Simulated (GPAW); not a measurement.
The system is SrO.

```
CELL_PARAMETERS angstrom
0.00000 2.56630 2.56630
2.56630 0.00000 2.56630
2.56630 2.56630 0.00000
ATOMIC_POSITIONS crystal
Sr 0.50000 0.50000 0.50000
O 0.00000 0.00000 0.00000
```

| Quantity | Value |
| --- | --- |
| Program | GPAW 26.7.0 |
| Task | relaxation of cell and atoms |
| Functional | PBE |
| Potentials or basis | GPAW PAW data sets (gpaw-data 1.2.1) |
| Cutoff | 800 eV |
| Basis | pw |
| k mesh | 9 × 9 × 9 |
| Occupations | fermi-dirac, width 0.05 eV |
| Spin | no spin polarisation |

At the start: pressure 3.8 GPa; volume 16.90 Å³/atom.

Question: How do energy, volume and symmetry change on relaxing?

Answer: Over 4 steps the energy falls by 8.6 meV/atom and the volume is 17.62 Å³/atom (+4.2 %); space group Fm-3m (No. 225, to 0.05 Å).

The path:
```csv
step,energy change (eV),largest force (eV/Å),pressure (GPa),volume (Å³)
1,0.0000,0.0000,3.83,33.80
2,-0.0064,0.0000,2.97,34.10
3,-0.0171,0.0000,0.14,35.18
4,-0.0171,0.0000,0.00,35.23
```

Final structure:
```yaml
crystal:
  lattice:
    - [0.00000, 2.60193, 2.60193]
    - [2.60193, 0.00000, 2.60193]
    - [2.60193, 2.60193, 0.00000]
  atoms:
    - { symbol: Sr, position: [0.50000, 0.50000, 0.50000] }
    - { symbol: O, position: [0.00000, 0.00000, 0.00000] }
```

Caveat: the real-space grid changes only in steps as the cell moves.

Timing: the PBE cell relaxation behind this (2 atoms in its input) took 49 s (wall time) on one thread of Arm Neoverse V2. The host was shared with other jobs.
